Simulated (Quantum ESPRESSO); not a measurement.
# HfTe2 (P-3m1) in Quantum ESPRESSO: a series of runs

One crystal, HfTe2, is run at these levels: PBEsol, LDA+U; tasks: phonons, Hubbard U by linear response.

Everything below comes from runs of Quantum ESPRESSO 7.5. Logs are shortened: lines on timing, memory, paths and dates and some standing lists are left out, and cuts for length are marked.

### 1 The crystal as given

It takes space group P-3m1 (No. 164, trigonal). Conventional cell: a = 3.992 Å, b = 3.992 Å, c = 7.032 Å, α = 90.00°, β = 90.00°, γ = 120.00°. Hf (site symmetry -3m) is surrounded by 6 Te at 2.89 Å. Around Te (site symmetry 3m) lie 3 Hf at 2.89 Å.

The cell is a database's computed one.

### 2 Phonons, PBEsol

Contents of pw.in:

```
&CONTROL
  calculation = 'scf'
  prefix = 'pwscf'
  outdir = './tmp'
  pseudo_dir = './pseudo'
  tprnfor = .true.
  tstress = .true.
  disk_io = 'low'
/
&SYSTEM
  ibrav = 0
  nat = 3
  ntyp = 2
  ecutwfc = 45
  ecutrho = 360
  nbnd = 19
  occupations = 'smearing'
  smearing = 'mv'
  degauss = 0.00999582
/
&ELECTRONS
  conv_thr = 6d-10
  electron_maxstep = 120
  mixing_beta = 0.5
/
ATOMIC_SPECIES
Hf   178.4900 hf_pbesol_v1.uspp.F.UPF
Te   127.6000 te_pbesol_v1.uspp.F.UPF
CELL_PARAMETERS angstrom
   3.9924001523    0.0000000000    0.0000000000
  -1.9962000762    3.4575199540    0.0000000000
   0.0000000000    0.0000000000    7.0323627100
ATOMIC_POSITIONS crystal
Hf     0.0000000000    0.0000000000    0.0000000000
Te     0.6666666667    0.3333333333    0.7526993500
Te     0.3333333333    0.6666666667    0.2473006500
K_POINTS automatic
8 8 4 0 0 0
```

Contents of relax.in:

```
&CONTROL
  calculation = 'vc-relax'
  prefix = 'pwscf'
  outdir = './tmp'
  pseudo_dir = './pseudo'
  tprnfor = .true.
  tstress = .true.
  disk_io = 'low'
  nstep = 40
  forc_conv_thr = 0.0001
  etot_conv_thr = 1d-06
/
&SYSTEM
  ibrav = 0
  nat = 3
  ntyp = 2
  ecutwfc = 45
  ecutrho = 360
  nbnd = 19
  occupations = 'smearing'
  smearing = 'mv'
  degauss = 0.00999582
/
&ELECTRONS
  conv_thr = 6d-10
  electron_maxstep = 120
  mixing_beta = 0.5
/
&IONS
  ion_dynamics = 'bfgs'
/
&CELL
  cell_dynamics = 'bfgs'
  press = 0
  press_conv_thr = 0.2
/
ATOMIC_SPECIES
Hf   178.4900 hf_pbesol_v1.uspp.F.UPF
Te   127.6000 te_pbesol_v1.uspp.F.UPF
CELL_PARAMETERS angstrom
   3.9924001523    0.0000000000    0.0000000000
  -1.9962000762    3.4575199540    0.0000000000
   0.0000000000    0.0000000000    7.0323627100
ATOMIC_POSITIONS crystal
Hf     0.0000000000    0.0000000000    0.0000000000
Te     0.6666666667    0.3333333333    0.7526993500
Te     0.3333333333    0.6666666667    0.2473006500
K_POINTS automatic
8 8 4 0 0 0
```

Contents of scf2.in:

```
&CONTROL
  calculation = 'scf'
  prefix = 'pwscf'
  outdir = './tmp'
  pseudo_dir = './pseudo'
  tprnfor = .true.
  tstress = .true.
  disk_io = 'low'
/
&SYSTEM
  ibrav = 0
  nat = 3
  ntyp = 2
  ecutwfc = 45
  ecutrho = 360
  nbnd = 19
  occupations = 'smearing'
  smearing = 'mv'
  degauss = 0.00999582
/
&ELECTRONS
  conv_thr = 1d-13
  electron_maxstep = 120
  mixing_beta = 0.5
  startingpot = 'file'
  startingwfc = 'file'
/
ATOMIC_SPECIES
Hf   178.4900 hf_pbesol_v1.uspp.F.UPF
Te   127.6000 te_pbesol_v1.uspp.F.UPF
CELL_PARAMETERS angstrom
   3.8891415386    0.0000000000    0.0000000000
  -1.9445707693    3.3680953713    0.0000000000
   0.0000000000    0.0000000000    6.5689542892
ATOMIC_POSITIONS crystal
Hf     0.0000000000    0.0000000000    0.0000000000
Te     0.6666666667    0.3333333333    0.7300403466
Te     0.3333333333    0.6666666667    0.2699596534
K_POINTS automatic
8 8 4 0 0 0
```

Contents of ph.in:

```
phonons of HfTe2
&INPUTPH
  prefix = 'pwscf'
  outdir = './tmp'
  tr2_ph = 1d-16
  fildyn = 'dyn'
  niter_ph = 60
  alpha_mix(1) = 0.4
/
0.0000000000 0.0000000000 0.0000000000
```

Contents of dynmat.in:

```
&INPUT
  fildyn = 'dyn'
  asr = 'crystal'
  filout = 'dynmat.disp'
  fileig = 'dynmat.eig'
/
```

Potentials or basis: GBRV 1.5 PBEsol.

Command:

```console
> OMP_NUM_THREADS=1 pw.x -in pw.in > pw.out
> OMP_NUM_THREADS=1 pw.x -in relax.in > relax.out
> OMP_NUM_THREADS=1 pw.x -in scf2.in > scf2.out
> OMP_NUM_THREADS=1 ph.x -in ph.in > ph.out
> OMP_NUM_THREADS=1 dynmat.x -in dynmat.in > dynmat.out
```

pw.out:

```text
This program is part of the open-source Quantum ESPRESSO suite
     for quantum simulation of materials; please cite
[... 9 lines left out ...]
     --------------------
     sticks:   dense  smooth     PW     G-vecs:    dense   smooth      PW
     Sum        1417     703    211                75669    26643    4285

     Using Slab Decomposition

     bravais-lattice index     =            0
     lattice parameter (alat)  =       7.5445  a.u.
     unit-cell volume          =     655.0834 (a.u.)^3
     number of atoms/cell      =            3
     number of atomic types    =            2
     number of electrons       =        24.00
     number of Kohn-Sham states=           19
     kinetic-energy cutoff     =      45.0000  Ry
     charge density cutoff     =     360.0000  Ry
     scf convergence threshold =      6.0E-10
     mixing beta               =       0.5000
     number of iterations used =            8  plain     mixing
     Exchange-correlation= SLA  PW   PSX  PSC
                           (   1   4  10   8   0   0   0)

     celldm(1)=   7.544543  celldm(2)=   0.000000  celldm(3)=   0.000000
     celldm(4)=   0.000000  celldm(5)=   0.000000  celldm(6)=   0.000000

     crystal axes: (cart. coord. in units of alat)
               a(1) = (   1.000000   0.000000   0.000000 )
               a(2) = (  -0.500000   0.866025   0.000000 )
               a(3) = (   0.000000   0.000000   1.761437 )

     reciprocal axes: (cart. coord. in units 2 pi/alat)
               b(1) = (  1.000000  0.577350 -0.000000 )
               b(2) = (  0.000000  1.154701  0.000000 )
               b(3) = (  0.000000 -0.000000  0.567718 )

     PseudoPot. # 1 for Hf read from file:
     hf_pbesol_v1.uspp.F.UPF
     Pseudo is Ultrasoft + core correction, Zval = 12.0
     Generated by new atomic code, or converted to UPF format
     Using radial grid of  921 points,  8 beta functions with:
                l(1) =   0
                l(2) =   0
                l(3) =   0
                l(4) =   1
                l(5) =   1
                l(6) =   2
                l(7) =   2
                l(8) =   3
     Q(r) pseudized with  6 coefficients,  rinner =    1.200   1.200   1.200
                                                       1.200   1.200   1.200
                                                       1.200

     PseudoPot. # 2 for Te read from file:
     te_pbesol_v1.uspp.F.UPF
     Pseudo is Ultrasoft + core correction, Zval =  6.0
     Generated by new atomic code, or converted to UPF format
     Using radial grid of  891 points,  5 beta functions with:
                l(1) =   0
                l(2) =   0
                l(3) =   1
                l(4) =   1
                l(5) =   2
     Q(r) pseudized with  6 coefficients,  rinner =    1.800   1.800   1.800
                                                       1.800   1.800

     atomic species   valence    mass     pseudopotential
     Hf               12.00   178.49000     Hf( 1.00)
     Te                6.00   127.60000     Te( 1.00)

     12 Sym. Ops., with inversion, found

   Cartesian axes

     site n.     atom                  positions (alat units)
         1        Hf     tau(   1) = (   0.0000000   0.0000000   0.0000000  )
         2        Te     tau(   2) = (   0.5000000   0.2886751   1.3258327  )
         3        Te     tau(   3) = (  -0.0000000   0.5773503   0.4356046  )

     number of k points=    35  Marzari-Vanderbilt smearing, width (Ry)=  0.0100
                       cart. coord. in units 2pi/alat
        k(    1) = (   0.0000000   0.0000000   0.0000000), wk =   0.0078125
        k(    2) = (   0.0000000   0.0000000   0.1419295), wk =   0.0156250
        k(    3) = (   0.0000000   0.0000000  -0.2838591), wk =   0.0078125
        k(    4) = (   0.0000000   0.1443376   0.0000000), wk =   0.0468750
        k(    5) = (   0.0000000   0.1443376   0.1419295), wk =   0.0468750
        k(    6) = (   0.0000000   0.1443376  -0.2838591), wk =   0.0468750
[... 27 lines left out ...]
        k(   34) = (  -0.1250000   0.3608439  -0.1419295), wk =   0.0937500
        k(   35) = (  -0.1250000   0.5051815  -0.1419295), wk =   0.0937500

     Dense  grid:    75669 G-vectors     FFT dimensions: (  45,  45,  81)

     Smooth grid:    26643 G-vectors     FFT dimensions: (  36,  36,  60)

     Check: negative core charge=   -0.000001

     Initial potential from superposition of free atoms

     starting charge      21.9996, renormalised to      24.0000

     negative rho (up, down):  1.163E-01 0.000E+00
     Starting wfcs are   21 randomized atomic wfcs

     Self-consistent Calculation

     iteration #  1     ecut=    45.00 Ry     beta= 0.50
     Davidson diagonalization with overlap
     ethr =  1.00E-02,  avg # of iterations =  3.7

     negative rho (up, down):  1.110E-01 0.000E+00

     total energy              =    -211.40400699 Ry
     estimated scf accuracy    <       1.14326632 Ry

     iteration #  2     ecut=    45.00 Ry     beta= 0.50
     Davidson diagonalization with overlap
     ethr =  4.76E-03,  avg # of iterations =  2.0

     negative rho (up, down):  1.111E-01 0.000E+00

     total energy              =    -211.55025330 Ry
     estimated scf accuracy    <       0.10703446 Ry

     iteration #  3     ecut=    45.00 Ry     beta= 0.50
     Davidson diagonalization with overlap
     ethr =  4.46E-04,  avg # of iterations =  2.6

     negative rho (up, down):  1.116E-01 0.000E+00

     total energy              =    -211.55610769 Ry
     estimated scf accuracy    <       0.12824958 Ry

     iteration #  4     ecut=    45.00 Ry     beta= 0.50
     Davidson diagonalization with overlap
     ethr =  4.46E-04,  avg # of iterations =  2.0
[... 46 lines left out ...]
     negative rho (up, down):  1.129E-01 0.000E+00

     total energy              =    -211.58067772 Ry
     estimated scf accuracy    <       0.00000001 Ry

     iteration # 10     ecut=    45.00 Ry     beta= 0.50
     Davidson diagonalization with overlap
     ethr =  5.67E-11,  avg # of iterations =  3.5

     negative rho (up, down):  1.129E-01 0.000E+00

     total energy              =    -211.58067772 Ry
     estimated scf accuracy    <          2.4E-09 Ry

     iteration # 11     ecut=    45.00 Ry     beta= 0.50
     Davidson diagonalization with overlap
     ethr =  9.88E-12,  avg # of iterations =  1.7

     negative rho (up, down):  1.129E-01 0.000E+00

     End of self-consistent calculation

          k = 0.0000 0.0000 0.0000 (  3305 PWs)   bands (ev):

   -55.9903 -24.5825 -24.5794 -24.5794  -5.1344  -3.8577   1.9889   4.7664
     4.7664   6.7282   7.2569   7.2569   7.7973   7.8346   7.8346  10.9305
    10.9305  10.9611  11.2219

          k = 0.0000 0.0000 0.1419 (  3280 PWs)   bands (ev):

   -55.9903 -24.5824 -24.5794 -24.5794  -5.0537  -4.0019   2.3908   4.7820
     4.7820   5.6891   7.1920   7.1920   7.8263   7.8263   8.1548  11.0974
    11.0974  11.2995  11.8467

          k = 0.0000 0.0000-0.2839 (  3304 PWs)   bands (ev):

   -55.9903 -24.5825 -24.5794 -24.5794  -4.9481  -4.1677   2.9979   4.7244
     4.7980   4.7980   7.1294   7.1294   7.8174   7.8174   8.2786  11.2787
    11.2787  11.4501  12.9121

          k = 0.0000 0.1443 0.0000 (  3334 PWs)   bands (ev):

   -55.9900 -24.5889 -24.5816 -24.5805  -4.9787  -3.8185   2.1867   4.3860
     4.8153   5.8720   6.6214   6.7459   7.6814   8.3522   8.4408  10.4020
    10.8611  11.8582  12.2904

          k = 0.0000 0.1443 0.1419 (  3315 PWs)   bands (ev):

   -55.9900 -24.5889 -24.5816 -24.5805  -4.9010  -3.9491   2.5455   4.3159
     4.8072   5.6912   6.1142   6.6419   7.7618   8.4528   8.7998  10.4068
    10.7646  12.1065  12.5430
[... 21 lines left out ...]
   -55.9895 -24.6116 -24.5869 -24.5758  -4.3887  -3.9498   3.2075   3.4012
     4.4923   4.8588   5.5971   6.0269   7.3598   9.0082   9.3356  10.2345
    10.8360  11.7424  12.6522

          k = 0.0000 0.4330 0.0000 (  3342 PWs)   bands (ev):

   -55.9890 -24.6341 -24.5922 -24.5710  -4.0383  -3.6294   2.4290   3.5753
     3.7270   4.8224   5.2620   5.7312   7.1292   9.1874   9.3504  10.4851
    11.4127  11.9707  12.3275

          k = 0.0000 0.4330 0.1419 (  3347 PWs)   bands (ev):

   -55.9890 -24.6341 -24.5922 -24.5710  -4.0435  -3.6162   2.2901   3.2504
     4.0849   4.7396   5.7561   5.8733   6.9805   9.2061   9.4489  10.4406
    11.0512  11.0772  11.6193

          k = 0.0000 0.4330-0.2839 (  3354 PWs)   bands (ev):

   -55.9890 -24.6341 -24.5922 -24.5710  -3.9608  -3.7125   2.3402   3.1004
     4.4540   4.7217   5.4614   5.9018   6.9857   9.2423   9.3671  10.7395
    10.9098  11.0773  11.5817

          k = 0.0000-0.5774 0.0000 (  3346 PWs)   bands (ev):

   -55.9888 -24.6433 -24.5944 -24.5690  -3.7572  -3.6126   1.9308   3.4918
     4.3370   4.6131   4.7591   5.6824   7.0464   9.3055   9.3227  10.2909
    11.5341  11.5700  12.8570

          k = 0.0000-0.5774 0.1419 (  3348 PWs)   bands (ev):

   -55.9888 -24.6433 -24.5944 -24.5690  -3.8016  -3.5589   1.8961   3.2170
     4.3353   4.6904   5.1473   5.8003   6.9916   9.3055   9.3213  10.2472
    11.2352  11.5550  12.0092

          k = 0.0000-0.5774-0.2839 (  3332 PWs)   bands (ev):

   -55.9888 -24.6433 -24.5944 -24.5690  -3.8316  -3.5195   1.8607   3.0304
     4.3789   4.6329   5.6181   5.9094   6.8557   9.3194   9.3202  10.6208
    10.7401  10.9689  12.0981

          k = 0.1250 0.2165 0.0000 (  3322 PWs)   bands (ev):

   -55.9897 -24.6038 -24.5865 -24.5771  -4.6894  -3.7503   2.5565   3.9596
     4.6163   4.9023   5.7536   6.4908   7.7707   8.5581   8.8852  10.3856
    10.9241  12.7665  13.3762

          k = 0.1250 0.2165 0.1419 (  3326 PWs)   bands (ev):

   -55.9897 -24.6039 -24.5865 -24.5771  -4.6151  -3.8617   2.8248   3.8708
     4.5796   4.9650   5.7225   6.1138   7.9090   8.4370   9.2056  10.3961
    10.5978  12.7190  13.2956

          k = 0.1250 0.2165-0.2839 (  3332 PWs)   bands (ev):

   -55.9897 -24.6039 -24.5865 -24.5771  -4.5125  -4.0003   3.3300   3.5066
     4.6433   5.0594   5.5689   5.8007   7.9987   8.4291   9.5297  10.2355
    10.3294  12.8882  13.3340

          k = 0.1250 0.3608 0.0000 (  3346 PWs)   bands (ev):

   -55.9892 -24.6241 -24.5941 -24.5724  -4.2099  -3.6527   2.9252   3.5255
     3.6752   4.6665   5.1620   5.7656   7.7742   8.8433   9.3668  10.2397
    11.5517  12.0420  13.3709

          k = 0.1250 0.3608 0.1419 (  3341 PWs)   bands (ev):
[... 61 lines left out ...]
   -55.9886 -24.6316 -24.6143 -24.5677  -3.6263  -3.5295   2.4763   3.1473
     3.5676   4.2703   4.8687   5.1034   8.1242   8.9081   9.0195  10.6517
    11.5624  12.2971  12.5096

          k = 0.0000 0.1443-0.1419 (  3315 PWs)   bands (ev):

   -55.9900 -24.5889 -24.5816 -24.5805  -4.8984  -3.9537   2.5628   4.2926
     4.8494   5.8127   6.0192   6.5258   7.7784   8.4264   8.6914  10.2894
    11.1360  12.2345  12.6136

          k = 0.0000 0.2887-0.1419 (  3332 PWs)   bands (ev):

   -55.9895 -24.6116 -24.5869 -24.5757  -4.4748  -3.8411   3.0033   3.5619
     4.4068   4.9147   5.6733   5.9312   7.4192   8.8448   8.9479  10.7658
    11.1424  12.2712  13.2037

          k = 0.0000 0.4330-0.1419 (  3347 PWs)   bands (ev):

   -55.9890 -24.6341 -24.5922 -24.5710  -3.9491  -3.7322   2.4773   3.2549
     4.3339   4.8000   4.9298   5.7638   7.1344   9.2182   9.2193  10.7540
    11.2440  12.0146  12.3716

          k =-0.1250 0.3608-0.1419 (  3341 PWs)   bands (ev):

   -55.9892 -24.6241 -24.5941 -24.5724  -4.1332  -3.7477   3.0359   3.2135
     4.1306   4.6858   5.1251   5.5093   7.9125   8.5471   9.4123  10.3273
    11.4472  12.2924  13.0309

          k =-0.1250 0.5052-0.1419 (  3344 PWs)   bands (ev):

   -55.9888 -24.6382 -24.5995 -24.5690  -3.7349  -3.6427   2.2041   3.2492
     4.3992   4.5480   4.8416   5.0913   7.7417   9.0586   9.3203  10.4055
    10.9933  12.2868  12.4913

     the Fermi energy is     6.9483 ev

!    total energy              =    -211.58067772 Ry
     estimated scf accuracy    <          1.9E-11 Ry
     smearing contrib. (-TS)   =      -0.00010246 Ry
     internal energy E=F+TS    =    -211.58057526 Ry

     The total energy is F=E-TS. E is the sum of the following terms:
     one-electron contribution =     -60.86003103 Ry
     hartree contribution      =      37.05322078 Ry
     xc contribution           =    -103.94129152 Ry
     ewald contribution        =     -83.83247349 Ry

     convergence has been achieved in  11 iterations

     negative rho (up, down):  1.129E-01 0.000E+00

     Forces acting on atoms (cartesian axes, Ry/au):

     atom    1 type  1   force =     0.00000000    0.00000000    0.00000000
     atom    2 type  2   force =    -0.00000000   -0.00000000    0.00016244
     atom    3 type  2   force =     0.00000000    0.00000000   -0.00016244

     Total force =     0.000230     Total SCF correction =     0.000009

     Computing stress (Cartesian axis) and pressure

     negative rho (up, down):  1.129E-01 0.000E+00
          total   stress  (Ry/bohr**3)                   (kbar)     P=      -20.06
  -0.00016831  -0.00000000   0.00000000          -24.76       -0.00        0.00
  -0.00000000  -0.00016831   0.00000000           -0.00      -24.76        0.00
   0.00000000   0.00000000  -0.00007249            0.00        0.00      -10.66

=------------------------------------------------------------------------------=
   JOB DONE.
=------------------------------------------------------------------------------=
```

It took 29 min on 1 thread of Arm Neoverse V1, shared host; peak memory 0.58 GiB.

What came out:

```
Free energy                            : -2878.7713 eV
Relaxed volume                         : 28.68 Å³/atom
Relaxed cell                           : a = 3.889 Å, b = 3.889 Å, c = 6.569 Å, α = 90.00°, β = 90.00°, γ = 120.00°
Space group after relaxing (to 0.05 Å) : P-3m1 (No. 164)
Pressure after relaxing                : 0.0 GPa
Band gap on the k mesh                 : none (metal or under the smearing width)
Highest phonon frequency at Γ          : 188 cm⁻¹
```

Step by step:
```csv
step,energy change (eV),largest force (eV/Å),pressure (GPa),volume (Å³)
1,0.0000,0.0042,-2.01,97.07
2,-0.0119,0.0901,-1.41,96.08
3,-0.0238,0.1909,-0.63,94.69
4,-0.0327,0.2768,0.30,92.74
5,-0.0365,0.2502,0.39,92.08
6,-0.0411,0.1789,0.25,91.45
7,-0.0450,0.0666,-0.05,90.65
8,-0.0465,0.0091,-0.22,90.15
9,-0.0491,0.0520,-0.38,89.39
10,-0.0538,0.1142,-0.53,88.24
11,-0.0604,0.1694,-0.61,86.83
12,-0.0660,0.2140,-0.47,85.09
13,-0.0700,0.1379,-0.42,85.80
14,-0.0723,0.0115,-0.10,86.13
15,-0.0724,0.0024,-0.03,86.10
16,-0.0724,0.0004,0.00,86.05
```

Final structure:
```
Hf Te
1.0
     3.88914    0.00000    0.00000
    -1.94457    3.36810    0.00000
     0.00000    0.00000    6.56895
Hf Te
1 2
Direct
  0.00000 0.00000 0.00000
  0.66667 0.33333 0.73004
  0.33333 0.66667 0.26996
```

Phonon frequencies in cm⁻¹ (negative: imaginary):
```csv
q point,frequencies
"(0.000, 0.000, 0.000)",-9 -9 -8 104 104 111 111 146 188
```

Optical modes at Γ, degenerate ones joined:
```
cm⁻¹  components  symmetry  active in
 104           2        Eg      Raman
 111           2        Eu         IR
 146           1       A1g      Raman
 188           1       A2u         IR
```

Caveat: the mesh is thin for the phonons of a metal; the layers were relaxed without a dispersion term, so their spacing and the soft interlayer modes are unreliable; this functional lacks dispersion, which binds the layers, so the pressure and a relaxed spacing across them are unreliable. Spin-orbit coupling is left out, which matters for the levels of Hf, Te.

[end of part 1 of 2]
